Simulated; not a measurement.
# Mg3Sb2 (P-3m1) in the unnamed code: settings compared

The runs below take Mg3Sb2 through band structure, with HSE06, PBE0.

Program: the unnamed code. These are calculated values, not measurements. Logs are shortened: lines on timing, memory, paths and dates and some standing lists are left out, and cuts for length are marked.

**1. Starting point**

The structure is trigonal, space group P-3m1 (No. 164). Conventional cell: a = 4.582 Å, b = 4.582 Å, c = 7.244 Å, α = 90.00°, β = 90.00°, γ = 120.00°. Around Sb (site symmetry 3m) lie 7 Mg at 2.82 to 3.15 Å. Mg (site symmetry -3m) has 6 Sb at 3.15 Å as nearest neighbours. Mg (site symmetry 3m) has 4 Sb at 2.82 to 2.86 Å as nearest neighbours.

**2. Band structure, HSE06**

input

```
crystal:
  lattice:
    - [4.582, 0.0, 0.0]
    - [-2.291, 3.9681284001, 0.0]
    - [0.0, 0.0, 7.244]
  atoms:
    - { symbol: Sb, position: [0.6666666667, 0.3333333333, 0.765] }
    - { symbol: Sb, position: [0.3333333333, 0.6666666667, 0.235] }
    - { symbol: Mg, position: [0.0, 0.0, 0.0] }
    - { symbol: Mg, position: [0.6666666667, 0.3333333333, 0.37] }
    - { symbol: Mg, position: [0.3333333333, 0.6666666667, 0.63] }
hamiltonian:
  xc: hse06
  pseudopotentials: { kind: paw }
kpoints:
  mp_grid: { grid: [6, 6, 4] }
  band_path:
    path:
      - [[0.0, 0.0, 0.0], [0.5, 0.0, 0.0], [0.3333333333, 0.3333333333, 0.0], [0.0, 0.0, 0.0], [0.0, 0.0, 0.5], [0.5, 0.0, 0.5], [0.3333333333, 0.3333333333, 0.5], [0.0, 0.0, 0.5]]
      - [[0.5, 0.0, 0.5], [0.5, 0.0, 0.0]]
      - [[0.3333333333, 0.3333333333, 0.0], [0.3333333333, 0.3333333333, 0.5]]
    npoints: 4
scf:
  occupations: { method: fermi_dirac, width: 0.05 }
  n_extra_bands: 12
output:
  forces: true
  stress: true
  eigenvalues: true
  fatbands: false
  write_density: true
  write_potential: true
  elf: true
  volumetric_format: npy
```

Potentials or basis: unnamed-code PAW.

Output:

```text
Warning: output.stress: scf.convergence.dr2_threshold = 1e-7 eV (the SCF's general default) is looser than the 5e-10 eV advised for a printed stress (1e-10 eV for each atom of the cell: 5). What an SCF threshold leaves in a stress goes as its square root, and in the free energy as the threshold itself, and one threshold admits the most on a small cell: of the crystals measured, under no hybrid functional and no lock of the moments, on runs that ended without the residual-converged pass, on stresses that held no estimate of that error, the worst erred by over 100 MPa in a component at 1e-7 eV an atom and by under 5 at 1e-10. Set scf.convergence.dr2_threshold to 5e-10 eV or tighter. The threshold is an SCF's pass mark: one that does not reach it within its budget of iterations ends unconverged, or closes short of it on a stop that the run arms, and scf.convergence.dr2_threshold's page says what that costs each kind of run
Warning: output.stress: scf.exx.energy_threshold = 1e-6 eV is looser than the 5e-8 eV advised for a stress under a hybrid functional (1e-8 eV for each atom of the cell: 5). Every SCF of the exchange loop can meet its threshold on dr2 while the loop round them stops early: no threshold on dr2 bounds what that leaves in the stress. Set scf.exx.energy_threshold to 5e-8 eV or tighter. The threshold is the loop's pass mark: a loop that does not reach it within its budget of cycles ends unconverged, and scf.exx.energy_threshold's page has the law
scf.n_extra_bands = 12 over 30 filled bands (N_el = 60.0): the run solves 42 bands
GPUs: using 1 of 1 available (devices: 1).
Engine: dft, x86_64-unknown-linux-gnu
Pseudopotentials: kind: paw
Pseudopotential: Sb, paw, valence charge 15, recommended cutoff 420 eV (normal), Sb.paw
Pseudopotential: Mg, paw, valence charge 10, recommended cutoff 420 eV (normal), Mg.paw
Functional definition: HSE06
  parameter a = 0.25
  parameter omega = 0.11/bohr
  exchange = pbe_x - a*pbe_x_sr(omega) + a*exact_x_sr(omega)
  correlation = pbe_c
device memory: the entry about to start is reckoned to put 1.6 GiB on a device that reports 52.9 GiB free (of which the cap on the GPU budget leaves the run 18.0 GiB)
GPU FFT provider: cuFFT
GPU libraries: cuBLAS 13.8.2, cuFFT 12.4.0, cuSOLVER 12.3.4
Crystal: 5 atoms, lattice volume = 131.710 Å³
Basis set: ecut = 420 eV, 2599 PW (Γ), exchange–correlation on 64×64×100 points (8 copies of the dense FFT grid, shifted against one another)
Bands: 42, of which v1, the nominal top of the filled ones, is band 30 counted from 1 (29 counted from 0)
Symmetry: 12 space group operations
Space group: P-3m1 (ITA 164), of the structure as read, at distance tolerance 5.1e-5 Å
k-points: 24 of 144
Non-local potential: Sb, projectors of the file, l = 0: 2, l = 1: 2, l = 2: 2, l = 3: 2
Non-local potential: Mg, projectors of the file, l = 0: 3, l = 1: 2, l = 2: 1
PAW form: soft (Blöchl's): semilocal exchange-correlation on the pseudo side does not see the compensation charge
PAW frozen core: Sb, regenerated for the run's functional, and the local potential with it (the file was generated under x = pbe(κ = 0.804, μ = 0.2195149727645171), c = pbe(β = 0.06672455060314922))
PAW frozen core: Mg, regenerated for the run's functional, and the local potential with it (the file was generated under x = pbe(κ = 0.804, μ = 0.2195149727645171), c = pbe(β = 0.06672455060314922))
PAW one-centre angular grid: Sb, 590 points (default); XC on 64 Gauss nodes
PAW one-centre angular grid: Mg, 110 points (default); XC on 96 Gauss nodes
Initial density: superposition of atomic densities (neutral atoms: chi_scale 0, normalization atom), corrected by the library's trained network
Initial wavefunctions: pseudopotential atomic-orbital guess
GPU buffer pool allocated for 51200 grid points (all kernels)
GPU transforms: local potential and band sums: pruned to the plane-wave sphere, on 30×32×50
Functional: x = pbe(κ = 0.804, μ = 0.2195149727645171), c = pbe(β = 0.06672455060314922), warm-up for x = pbe(κ = 0.804, μ = 0.2195149727645171) + 0.25 (exact − pbe) at short range (hse, ω = 0.20786987370883472 Å⁻¹), c = pbe(β = 0.06672455060314922); HSE06 as pw.x's `hse` composes it (authors' and Libxc's form: `xc: wpbeh`)
SCF iter   1: F=—  HF=-18742.226814 eV  |F-HF|=—  |Δ(HF+E_count)|=         —  Δρ=1.86e-3  dr2=1.06e-2  ethr=1.77e-3  ⟨swp⟩=13.4  Hψ=4963  notcnv=0
preconditioner: auto → none  [insulator: Δε(μ)=0.256 eV  Ē_g=8.962 eV  σ=0.050 eV  W_gap=0.84  n_scr=34 (ndim 8)  ℏωp=12.9 eV  f_vac=0.023  D(μ)=0.06/eV (n_scr^D=0)]
SCF iter   2: F=—  HF=-18742.225526 eV  |F-HF|=—  |Δ(HF+E_count)|=   1.29e-3  Δρ=7.65e-4  dr2=2.17e-3  ethr=1.77e-5  ⟨swp⟩=5.5  Hψ=2813  notcnv=0  defer=4
SCF iter   3: F=—  HF=-18742.225678 eV  |F-HF|=—  |Δ(HF+E_count)|=   1.53e-4  Δρ=5.36e-4  dr2=1.98e-3  ethr=3.61e-6  ⟨swp⟩=3.7  Hψ=2037  notcnv=0
iter 4 solved again at ethr=1.09e-7 eV; its pass at ethr=3.30e-6 eV (dr2=6.52e-5 eV) is discarded
SCF iter   4: F=—  HF=-18742.225358 eV  |F-HF|=—  |Δ(HF+E_count)|=   3.21e-4  Δρ=2.21e-4  dr2=6.64e-5  ethr=1.09e-7  ⟨swp⟩=3.0  Hψ=3596  notcnv=0
[... 27 lines left out ...]
hybrid outer 1: dexx = +9.253e-3 eV, tail = 1.09e-4 eV
GPU FFT provider: cuFFT
GPU libraries: cuBLAS 13.8.2, cuFFT 12.4.0, cuSOLVER 12.3.4
GPU buffer pool allocated for 51200 grid points (all kernels)
GPU transforms: local potential and band sums: pruned to the plane-wave sphere, on 30×32×50
Exchange kernel: α = 0.2500, screened, ω = 0.2079 Å⁻¹, Wigner–Seitz truncation, v(0) = 1046.9145 eV·Å³, q-mesh 6×6×4, nearest image of the exchange supercell L = 27.49 Å, pair-density grid 24×24×32, without the augmentation charges, whose exchange is taken in its separable form by FFT convolution over the k-point mesh (sized by the pseudopotential files, 27×27×50 at the most), smooth part of the exact exchange by density-matrix convolution in up to 7.74 GiB of GPU memory as planned if the GPU has room (build and FFT work areas not counted)
Frozen-core exchange: fock
SCF iter   1: F=—  HF=-18752.057487 eV  |F-HF|=—  |Δ(HF+E_count)|=         —  Δρ=4.16e-5  dr2=3.17e-6  ethr=9.10e-7  ⟨swp⟩=4.6  Hψ=2178  notcnv=0
preconditioner: auto → none  [insulator: Δε(μ)=0.711 eV  Ē_g=10.111 eV  σ=0.050 eV  W_gap=1.00  n_scr=34 (ndim 8)  ℏωp=12.9 eV  f_vac=0.022  D(μ)=0.00/eV (n_scr^D=0)]
SCF iter   2: F=—  HF=-18752.057486 eV  |F-HF|=—  |Δ(HF+E_count)|=   1.16e-6  Δρ=1.33e-5  dr2=2.38e-7  ethr=5.04e-9  ⟨swp⟩=4.0  Hψ=2283  notcnv=0
SCF iter   3: F=—  HF=-18752.057487 eV  |F-HF|=—  |Δ(HF+E_count)|=   4.73e-7  Δρ=4.13e-6  dr2=3.84e-8  ethr=2.55e-10  ⟨swp⟩=4.9  Hψ=2861  notcnv=0  defer=1
SCF iter   4: F=—  HF=-18752.057487 eV  |F-HF|=—  |Δ(HF+E_count)|=   1.43e-8  Δρ=6.80e-7  dr2=1.00e-9  ethr=4.84e-11  ⟨swp⟩=3.1  Hψ=2278  notcnv=0
SCF iter   5: F=-18752.057487 eV  HF=-18752.057487 eV  |F-HF|=6.55e-11  |Δ(HF+E_count)|=   2.60e-9  Δρ=2.69e-7  dr2=9.81e-11  ethr=1.98e-12 (applied; sched 1.21e-12)  ⟨swp⟩=5.6  Hψ=2501  notcnv=0  defer=6
SCF 3 converged in 5 iterations: F = -18752.057487 eV  dr2 = 9.81e-11
  Residual-converged pass: ⟨swp⟩=3.0  Hψ=2428  notcnv=0  max |occ|·‖R‖ = 2.7e-7 eV (tolerance 2.7e-7 eV)  dr2=9.74e-11  dr2_onsite=1.44e-11  max |Δocc| = 9.6e-15
hybrid outer 2: dexx = +4.458e-7 eV, tail = 3.20e-8 eV, Δε = 2.77e-3 eV (about 1.03e-4 eV left of the loop's levels), ΔF = 3.79e-3 eV/Å (tail 6.79e-4)
device memory: the entry about to start is reckoned to put 1.0 GiB on a device that reports 50.8 GiB free (of which the cap on the GPU budget leaves the run 18.0 GiB)
NSCF: frozen V_eff on 39 k-points, pencils in batches of 32, up to order 188
hybrid SCF converged: 2 outer / 12 inner (+8 warm-up), last move |dexx| = 4.46e-7 eV, tail = 3.20e-8 eV
Stability not checked: this state was not tested for a lower state beside it, because the functional holds exact exchange (a hybrid, or Hartree-Fock), whose exchange loop this test does not read (fock_operator; see scf.lower_state_search)
Free energy (F): -18752.057487 eV
Frozen-core exchange: fock
Harris-Foulkes:  -18752.057487 eV  (|F-HF|=6.55e-11)
Internal energy: -18752.057472 eV  (E = F + TS)
E sigma→0 (E₀):  -18752.057479 eV
Entropy (-TS):   -0.000014 eV (-0.003 meV/atom)
Fermi energy:    7.223484 eV
--- Per-component energies (eV) ---
  E_band       = -1596.521606
  E_kinetic    = 642.750352
  E_local      = -8340.512527  (includes V_loc(G=0)·N_el)
  E_nonlocal   = 1010.210855
  E_hartree    = 3322.681081
  E_xc         = -293.906217
  E_vxc        = -246.597829  (∫ρ·V_xc dr)
  E_exx        = -234.905526  (= α·E_x^exact, valence–valence)
  E_paw        = -9877.891233  (= ΣΔE_a)
  E_vpaw       = -837.923907  (= ΣTr[D̂ρ^β])
  E_aug_tail   = -0.000011  (compensation charges beyond the density's cutoff)
  E_ewald      = -4980.430225
  E_core_change = -0.054022  (= ΣΔE_core)
  E_smearing   = -0.000014  (= −TS)
  E_closure    = 0.000001  (closes the sum)
  Σ components = -18752.057487   (vs F -18752.057487, Δ=0.00e0)
--- Forces (eV/Å), atoms counted from 1 ---
  atom   1  Sb     0.00000000    -0.00000000     0.38683256
  atom   2  Sb    -0.00000000     0.00000000    -0.38683256
  atom   3  Mg     0.00000000    -0.00000000     0.00000000
  atom   4  Mg     0.00000000     0.00000000    -0.18573528
  atom   5  Mg     0.00000000    -0.00000000     0.18573528
  max |Σ_I F_I| component: 2.78e-17 eV/Å
--- Stress (GPa, compression-positive) ---
       -0.351020      -0.000000      -0.000000
       -0.000000      -0.351020      -0.000000
       -0.000000       0.000000       0.378211
  P = ⅓ Tr σ = -0.1079 GPa (-1.079 kbar)
--- Band table (eV; the first three rows and the last of 24) ---
  k-point 0: bands = ["-75.4592", "-74.5568", "-74.5555", "-40.3545", "-40.3488", "-40.3488", "-39.4496", "-39.4496", "-39.4460", "-39.4440", "-39.4440", "-39.4405", "-23.4858", "-23.4858", "-23.4852", "-23.4852", "-23.4834", "-23.4833", "-23.4663", "-23.4663", "-23.4642", "-23.4642", "-4.4039", "-3.0097", "1.5594", "5.7503", "5.7503", "6.5397", "6.5397", "6.8873", "8.7155", "8.8123", "10.6479", "10.6479", "11.6072", "11.7342", "11.7342", "12.7237", "12.7237", "12.9059", "13.2201", "13.2201"]
  k-point 1: bands = ["-75.4592", "-74.5568", "-74.5555", "-40.3545", "-40.3488", "-40.3488", "-39.4496", "-39.4496", "-39.4460", "-39.4439", "-39.4439", "-39.4405", "-23.4859", "-23.4859", "-23.4851", "-23.4851", "-23.4834", "-23.4833", "-23.4663", "-23.4663", "-23.4642", "-23.4642", "-4.2552", "-3.3012", "2.1806", "5.5504", "5.8504", "5.8504", "6.4256", "6.4256", "8.9698", "9.4900", "10.4247", "10.4247", "11.4408", "11.4408", "11.4873", "12.5959", "13.1419", "13.1419", "13.4692", "14.3262"]
  k-point 2: bands = ["-75.4592", "-74.5568", "-74.5555", "-40.3545", "-40.3488", "-40.3488", "-39.4496", "-39.4496", "-39.4460", "-39.4439", "-39.4439", "-39.4405", "-23.4860", "-23.4860", "-23.4850", "-23.4850", "-23.4833", "-23.4833", "-23.4663", "-23.4663", "-23.4642", "-23.4642", "-3.8486", "-3.8335", "3.6319", "3.7278", "6.0385", "6.0385", "6.2218", "6.2218", "9.3482", "9.4865", "10.3174", "10.3174", "11.1082", "11.1082", "11.5666", "12.2790", "14.3954", "14.3954", "14.4271", "14.5019"]
  k-point 23: bands = ["-75.4592", "-74.5561", "-74.5561", "-40.3545", "-40.3491", "-40.3491", "-39.4509", "-39.4496", "-39.4496", "-39.4433", "-39.4407", "-39.4407", "-23.4859", "-23.4859", "-23.4857", "-23.4847", "-23.4817", "-23.4817", "-23.4653", "-23.4645", "-23.4645", "-23.4639", "-2.7805", "-2.7805", "2.2718", "2.2718", "2.7448", "3.2657", "5.8570", "5.8570", "9.3984", "9.3984", "10.0064", "10.1065", "12.3849", "12.9262", "12.9262", "13.2792", "13.6175", "13.6175", "17.0986", "17.0986"]
```

Wall time 2.5 min (1 × NVIDIA H100 80GB HBM3 with 2 threads of AMD EPYC 7R13 (Zen 3), shared host); peak memory 4 GiB.

What came out:

- Free energy: -18752.0575 eV
- Pressure: -0.1 GPa
- Largest force: 0.387 eV/Å
- Band gap on the k mesh: 0.71 eV, indirect (least direct gap 1.83 eV)
- Band gap along the path: 0.71 eV, indirect (least direct gap 1.83 eV)

Forces in eV/Å, atoms in the order of the input:
```
Sb   0.000  0.000  0.387
Sb   0.000  0.000 -0.387
Mg   0.000  0.000  0.000
Mg   0.000  0.000 -0.186
Mg   0.000  0.000  0.186
```

Levels at the corners of the path, in eV from the valence-band top:
```csv
point,band 26,band 27,band 28,band 29,band 30,band 31,band 32,band 33,band 34,band 35
Γ,-1.14,-1.14,-0.35,-0.35,0.00,1.83,1.93,3.76,3.76,4.72
M,-4.03,-3.45,-2.43,-2.29,-0.91,1.01,2.64,2.65,3.48,6.07
K,-3.82,-3.82,-2.69,-2.69,-2.67,0.71,4.91,5.26,5.26,5.78
Γ,-1.14,-1.14,-0.35,-0.35,0.00,1.83,1.93,3.76,3.76,4.72
A,-3.16,-0.85,-0.85,-0.67,-0.67,2.46,2.60,3.43,3.43,4.22
L,-4.97,-1.84,-1.80,-1.71,-1.60,0.99,1.91,2.40,2.92,5.42
H,-4.62,-4.14,-3.62,-1.03,-1.03,2.51,2.51,3.12,3.22,5.50
A,-3.16,-0.85,-0.85,-0.67,-0.67,2.46,2.60,3.43,3.43,4.22
L,-4.97,-1.84,-1.80,-1.71,-1.60,0.99,1.91,2.40,2.92,5.42
M,-4.03,-3.45,-2.43,-2.29,-0.91,1.01,2.64,2.65,3.48,6.07
K,-3.82,-3.82,-2.69,-2.69,-2.67,0.71,4.91,5.26,5.26,5.78
H,-4.62,-4.14,-3.62,-1.03,-1.03,2.51,2.51,3.12,3.22,5.50
```

Caveat: spin-orbit coupling is left out, which moves the levels of the heavy elements; the PAW data sets come from PBE, with cores solved anew for the run's functional, which leaves a small shift of forces and pressure; the thresholds are loose for stress.

[end of part 1 of 2]
